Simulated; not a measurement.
# MgZnO2: what symmetry allows forces and stress to be

```yaml
crystal:
  lattice:
    - [3.18980, 0.03306, 0.00955]
    - [-1.56627, 2.77899, -0.00956]
    - [0.01505, -0.00870, 5.07132]
  atoms:
    - { symbol: Mg, position: [0.32141, 0.67859, 0.48531] }
    - { symbol: Zn, position: [0.66782, 0.33218, 0.99400] }
    - { symbol: O, position: [0.35679, 0.64321, 0.89570] }
    - { symbol: O, position: [0.65398, 0.34602, 0.39699] }
```

Computed with an electronic-structure code, DFT PBE, scalar-relativistic, plane waves, PAW.

Plane waves to 420 eV, a k mesh through Γ of 9×9×6 on the computed 4-atom cell and Gaussian smearing (0.02 eV); no spin polarisation.

This distorted cell has space group Cm, with 2 operations.

Q: Without a calculation: in which directions can each atom feel a force?

A: A force must be left unchanged by every operation that keeps its atom in place, so it lies in the space that those operations leave fixed. Atoms that the group maps onto each other feel forces of one size.
```
atom site symmetry operations at the site equivalent to atom allowed force (Cartesian)
 Mg1              m                       2                   1  in the plane normal to (0.50, 0.87, 0.00)
 Zn2              m                       2                   2  in the plane normal to (0.50, 0.87, 0.00)
  O3              m                       2                   3  in the plane normal to (0.50, 0.87, 0.00)
  O4              m                       2                   4  in the plane normal to (0.50, 0.87, 0.00)
```

That leaves 8 independent force components of 12, tied by 2 conditions that the forces sum to zero, so 6 remain. A relaxation in this cell that keeps the symmetry moves the atoms in these directions alone.

Q: And the stress tensor?

A: It must be invariant under the point group, which leaves 4 independent components. Linear relations between components hold in this frame.

Q: Do the computed values obey this?

A: Yes. Forces (eV/Å):
```
Mg1 -0.235  0.136  0.755
Zn2  1.816 -1.049  0.785
O3  -2.119  1.223 -1.146
O4   0.538 -0.311 -0.394
```

Stress (GPa, compression positive, xx yy zz yz xz xy): 23.48 13.89 4.77 -1.46 2.53 -8.30. The program imposes the same operations on density, forces and stress, so this confirms the analysis and is no independent test of the calculation.

Time and hardware: the PBE single point behind this (4 atoms in its input) took 27 s (wall time) on one thread (processor not recorded). Launch command: `dft run input.yaml --threads 1 --pin off --max-ram 1331MiB --backend cpu --events-out ev --progress --plain --runs-dir out`. The program was a development build.
